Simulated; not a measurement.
HgTe: the change of energy less free atoms and pressure with volume per atom

All results are calculated. Periodic Kohn-Sham DFT of a crystal at fixed atoms; pressure and stress are positive in compression; the energy is the free energy less that of spherical unpolarised free atoms; site moments are those in the method's own spheres, positive along +z.

Cell of the first row (space group Fm-3m, No. 225):
```
cell vectors (Å)
   0.0000     2.8820     2.8820
   2.8820     0.0000     2.8820
   2.8820     2.8820     0.0000
atoms (fractions of the cell vectors)
Hg  0.00000  0.00000  0.00000
Te  0.50000  0.50000  0.50000
```

Settings of every row: method all-electron LAPW; functional PBE; relativity scalar; k mesh 12x12x12; filling fermi-dirac; smearing width 0.08 eV; basis error target 1 meV/atom; nucleus gaussian.

Atom start moment: 0 on all atoms.

Limits: no spin-orbit coupling on heavy atoms.

```csv
row,volume per atom (Å³),energy less free atoms (eV/atom),pressure (GPa)
1,23.938,-1.4876,14.8
2,24.437,?,?
3,24.935,-1.5657,10.453
4,25.434,-1.5953,8.614
5,25.933,-1.6195,6.967
```

Question: what energy less free atoms and pressure should row 2 give?

Worked fit of energy less free atoms. Take u = (V_r/V)^(2/3) − 1 with V_r = 25.184 Å³ an atom, which is twice the finite (Eulerian) strain; such expansions in the strain, on which the Birch-Murnaghan equation of state is built, carry the rest volume and the bulk modulus. The shown rows have u = 0.03441, 0.00665, -0.00656, -0.01935. Least squares give energy less free atoms = −1.58121 + 2.2452 × u + 13.808 × u² eV/atom; a straight line predicts inner rows, each left out in turn, worse (root mean square 0.0061 against 8.8e-05 eV/atom). All shown rows lie on it to the printed digit. The withheld row has u = 0.02028, so the fit gives −1.58121 + 2.2452 × (0.02028) + 13.808 × (0.02028)² = -1.5300 eV/atom.

The calculation gave -1.53 eV/atom. The fit meets it to the printed digit.

Worked fit of pressure. Take u = (V_r/V)^(2/3) − 1 with V_r = 25.184 Å³ an atom, which is twice the finite (Eulerian) strain; such expansions in the strain, on which the Birch-Murnaghan equation of state is built, carry the rest volume and the bulk modulus. The shown rows have u = 0.03441, 0.00665, -0.00656, -0.01935. Least squares give pressure = 9.5088 + 139.401 × u + 417.42 × u² GPa; a straight line predicts inner rows, each left out in turn, worse (root mean square 0.18 against 0.0035 GPa). The rows lie off it by 0.000, -0.001, 0.002, -0.001. The withheld row has u = 0.02028, so the fit gives 9.5088 + 139.401 × (0.02028) + 417.42 × (0.02028)² = 12.508 GPa.

The calculation gave 12.507 GPa. The fit lies 0.001 GPa (0.013 % of the column's range) above it, one unit of the last digit.

Timing: 5 timed runs behind this (inputs of 2 atoms) took 25 to 49 s of wall time each (median 28 s), on one thread (processor not recorded). The program was a development build.
